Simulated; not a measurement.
Input of a run:

Contents of input.yaml:

```yaml
crystal:
  lattice:
    - [0.0, 2.3885, 2.3885]
    - [2.3885, 0.0, 2.3885]
    - [2.3885, 2.3885, 0.0]
  atoms:
    - { symbol: As, position_ang: [3.5391001625, 3.504784583, 3.6475380625] }
    - { symbol: B, position_ang: [-0.003305684, 0.0065373245, 0.1849917135] }
kpoints:
  mp_grid: { grid: [8, 8, 8] }
scf:
  occupations: { method: gaussian, width: 0.01 }
hamiltonian:
  xc: { exchange: slater, correlation: none }
  pseudopotentials:
    kind: all_electron
    lapw: { basis_error: 0.002 }
    dirac_shells: { As: ["3p"] }
output:
  forces: true
  stress: true
relax:
  f_tol: 0.01
  max_steps: 60
```

Potentials or basis: all-electron LAPW, inner shells corrected to Dirac's equation.

Command:

```bash
$ dft run input.yaml --threads 1 --pin off --max-ram 2560MiB --backend cpu --events-out ev --progress --plain --runs-dir out
```

**Question.** Predict the band gap on the k mesh.

**Answer.** 1.04 eV.

**Question.** Predict the energy gained by relaxing.

**Answer.** 84.2 meV/atom.

Step by step:
```
step  energy change (eV)  largest force (eV/Å)
   1              0.0000                2.0966
   2             -0.1509                0.7519
   3             -0.1685                0.0059
   4             -0.1685                0.0059
```

A k mesh can miss the band edges.

Run time: the run behind this (2 atoms in its input) took 1.7 min of wall time on one thread of Arm Neoverse V2, with a peak memory of 0.56 GiB. The host was shared with other jobs. The program was a development build.
